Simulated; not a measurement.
Input, command and steps of a relaxation.

```yaml
crystal:
  lattice:
    - [2.7464032432, 0.0, 0.0]
    - [0.0, 2.7464032432, 0.0]
    - [0.0, 0.0, 7.5155790649]
  atoms:
    - { symbol: Al, position: [0.0, 0.0, 0.5] }
    - { symbol: Al, position: [0.5, 0.5, 0.2240116088] }
    - { symbol: Al, position: [0.5, 0.5, 0.7759883912] }
    - { symbol: Cu, position: [0.0, 0.0, 0.0] }
basis:
  ecutwfc: 420
kpoints:
  mp_grid: { grid: [16, 16, 6] }
hamiltonian:
  xc: pbe
scf:
  occupations: { method: gaussian, width: 0.1 }
output:
  forces: true
  stress: true
  eigenvalues: true
relax:
  adjacent_minimum: "off"
  f_tol: 0.01
  max_steps: 30
  cell: { stress_tol: 0.1, fix: [volume] }
```

```bash
dft run input.yaml --threads 1 --pin off --max-ram 2560MiB --backend cpu --events-out ev --progress --plain --runs-dir out
```

Level of theory: DFT PBE, scalar-relativistic, plane waves, PAW.

The volume is held at 0.94 times that of the relaxed cell.

Of 4 frames 3 are shown, positions in Å and forces in eV/Å; the SCF threshold varies from step to step. Steps run on the plane waves of an earlier cell, with a Pulay correction in the pressure. The basis is chosen afresh for the last frame, the zero of the energies, and at times for earlier ones too; energy and pressure step there, also at an unchanged geometry.

```xyz
4
Lattice="2.7464 0.0000 0.0000 0.0000 2.7464 0.0000 0.0000 0.0000 7.5156" Properties=species:S:1:pos:R:3:forces:R:3 pbc="T T T" step=1 free_energy_over_end_meV_per_atom=0.14 pressure_GPa=6.73
Al    0.0000    0.0000    3.7578    0.0000    0.0000    0.0000
Al    1.3732    1.3732    1.6836    0.0000    0.0000    0.0628
Al    1.3732    1.3732    5.8320    0.0000    0.0000   -0.0628
Cu    0.0000    0.0000    0.0000    0.0000    0.0000    0.0000
4
Lattice="2.7478 0.0000 0.0000 0.0000 2.7478 0.0000 0.0000 0.0000 7.5079" Properties=species:S:1:pos:R:3:forces:R:3 pbc="T T T" step=2 free_energy_over_end_meV_per_atom=0.02 pressure_GPa=6.66
Al    0.0000    0.0000    3.7539    0.0000    0.0000    0.0000
Al    1.3739    1.3739    1.6881    0.0000    0.0000    0.0192
Al    1.3739    1.3739    5.8198    0.0000    0.0000   -0.0192
Cu    0.0000    0.0000    0.0000    0.0000    0.0000    0.0000
4
Lattice="2.7473 0.0000 0.0000 0.0000 2.7473 0.0000 0.0000 0.0000 7.5109" Properties=species:S:1:pos:R:3:forces:R:3 pbc="T T T" step=4 free_energy_over_end_meV_per_atom=0.00 pressure_GPa=6.63
Al    0.0000    0.0000    3.7554    0.0000    0.0000    0.0000
Al    1.3736    1.3736    1.6914    0.0000    0.0000    0.0009
Al    1.3736    1.3736    5.8195    0.0000    0.0000   -0.0009
Cu    0.0000    0.0000    0.0000    0.0000    0.0000    0.0000
```

The run took 20 s on 1 thread of Intel(R) Xeon(R) 6975P-C (Granite Rapids) (shared host), peak memory 0.5 GiB.